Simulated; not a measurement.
ZrRh (Pm-3m): electronic heat capacity and spin susceptibility from the density of states

These are results of DFT PBE, scalar-relativistic, plane waves, PAW, not measurements.

Cutoff 420 eV; k points 14×14×14 on the computed 2-atom cell (Γ-centred); Gaussian smearing, width 0.10 eV; no spin polarisation.

Relaxed cell: Pm-3m, a = 3.295 Å, b = 3.295 Å, c = 3.295 Å, α = 90.00°, β = 90.00°, γ = 90.00°, 2 atoms in the primitive cell. Whether it is the stable form of this composition wasn't checked.

The density of states at the Fermi level is 2.050 states/eV in the cell of 2 atoms (1 formula unit; both spins, tetrahedra on a 21×21×21 mesh).

**Question.** What Sommerfeld coefficient and Pauli susceptibility does this give?

**Answer.** Per formula unit N(E_F) = 2.050 states/eV. γ = (π²/3) k_B² N(E_F) N_A = 2.357 mJ/(mol K²) per state/eV, so γ = 4.8 mJ/(mol K²), a mole of formula units. χ_P = μ_B² N(E_F) N_A = 3.23×10⁻⁵ emu/mol per state/eV gives 6.6×10⁻⁵ emu/mol. This is the bare band result: a measured γ of the same phase is as a rule larger by a factor 1 + λ from phonons and spin fluctuations, the spin part of χ is larger by the Stoner factor, and a measured χ also holds orbital and core terms. N(E_F) at one energy is sensitive to the mesh where the density of states has sharp peaks.

Cost: 1 run of about 0.35 core-minutes, on Arm Neoverse V1 (shared hosts).